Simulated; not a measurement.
The system is ZnSnAs2.

```
CELL_PARAMETERS angstrom
-2.92550 2.92550 5.85100
2.92550 -2.92550 5.85100
2.92550 2.92550 -5.85100
ATOMIC_POSITIONS crystal
Sn 0.25000 0.75000 0.50000
Sn 0.50000 0.50000 0.00000
As 0.11200 0.62500 0.98700
As 0.87500 0.88800 0.51300
As 0.63800 0.12500 0.01300
As 0.37500 0.36200 0.48700
Zn 0.75000 0.25000 0.50000
Zn 0.00000 0.00000 0.00000
```

Program: an electronic-structure code. Alike in all runs: task band structure; potentials or basis all-electron LAPW, scalar-relativistic; no spin polarisation; cell as given; k mesh 7 × 7 × 7; smearing fermi-dirac 0.05 eV; basis error allowed 0.002 eV/atom.

Order these runs on this cell by their pressure, lowest first.
A. level PBE; cutoff (eV) 280
B. level r2SCAN; cutoff (eV) 280
C. level LDA; cutoff (eV) 281

C (-1.3 GPa), B (1.2 GPa), A (3.4 GPa).

Timing: 3 timed runs behind this (inputs of 8 atoms) needed 2.8 to 3.1 min of wall time each, on 4 threads of Arm Neoverse V2. The hosts were shared, and the program was a development build.
